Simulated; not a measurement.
Sn₂ClF₃: estimating a transition pressure

Level of theory: DFT PBE, scalar-relativistic, plane waves, PAW. Settings: cutoff 420 eV, Γ-centred meshes spaced at most about 0.3 Å⁻¹ (2π included), Gaussian smearing. No spin polarisation.

All energies are static (0 K, no zero-point motion). All cells are relaxed at this level.

```json
{"form": "A", "space group": "P2_13 (No. 198)", "conventional cell": "a = 8.024 Å", "V (Å³/atom)": "21.53", "E over A (meV/atom)": "0"}
{"form": "B", "space group": "P6/mmm (No. 191)", "conventional cell": "a = 5.883 Å, c = 3.686 Å", "V (Å³/atom)": "18.41", "E over A (meV/atom)": "257"}
```

Task: Estimate the pressure at which B overtakes A in enthalpy, neglecting compression.

Result: With H = E + PV and fixed volumes, the enthalpies cross at P = ΔE/(V_A − V) for a denser form of volume V). For B: 0.257 eV / 3.12 Å³ = 0.0824 eV/Å³ = 13 GPa. (1 eV/Å³ = 160.2 GPa.) The more open form is usually the softer one, so ΔV shrinks under load and the true crossing tends to lie higher; dense phases that weren't computed may step in before it.

Origin: A, reached from a Materials Project cell; B, invented.
